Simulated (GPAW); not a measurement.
Sb:

```
Sb
1.0
     3.16000    0.00000    0.00000
     0.00000    3.16000    0.00000
     0.00000    0.00000    3.16000
Sb
1
Direct
  0.00000 0.00000 0.00000
```

This isn't the form of Sb at room conditions, which is rhombohedral.

- Program: GPAW 26.7.0
- Task: relaxation of cell and atoms
- Functional: PBEsol
- Dispersion: D3
- Potentials or basis: PAW data sets generated in the run's folder for this functional
- Cutoff: 600 eV
- Basis: pw
- k mesh: 8 × 8 × 8
- Occupations: fermi-dirac, width 0.05 eV
- Spin: no spin polarisation

At the start: pressure -5.8 GPa; volume 31.55 Å³/atom.

How do energy, volume and symmetry change on relaxing?

Over 4 steps the energy falls by 63.9 meV/atom and the volume is 28.35 Å³/atom (-10.2 %); space group Pm-3m (No. 221, to 0.05 Å).

Step by step:
```
step  energy change (eV)  largest force (eV/Å)  pressure (GPa)  volume (Å³)
   1              0.0000                0.0000           -5.83        31.55
   2             -0.0446                0.0000           -3.53        30.04
   3             -0.0633                0.0000            0.58        28.10
   4             -0.0639                0.0000           -0.03        28.35
```

Final structure:
```
CELL_PARAMETERS angstrom
3.04915 0.00000 0.00000
0.00000 3.04915 0.00000
0.00000 0.00000 3.04915
ATOMIC_POSITIONS crystal
Sb 0.00000 0.00000 0.00000
```

Caveat: the real-space grid changes only in steps as the cell moves; pairwise dispersion overbinds metals, which lowers pressure and volume.

Time and hardware: the PBEsol+D3 cell relaxation behind this took 18 s of wall time on one thread of AMD EPYC 9R45 (Zen 5). The host was shared, so the time is rough.
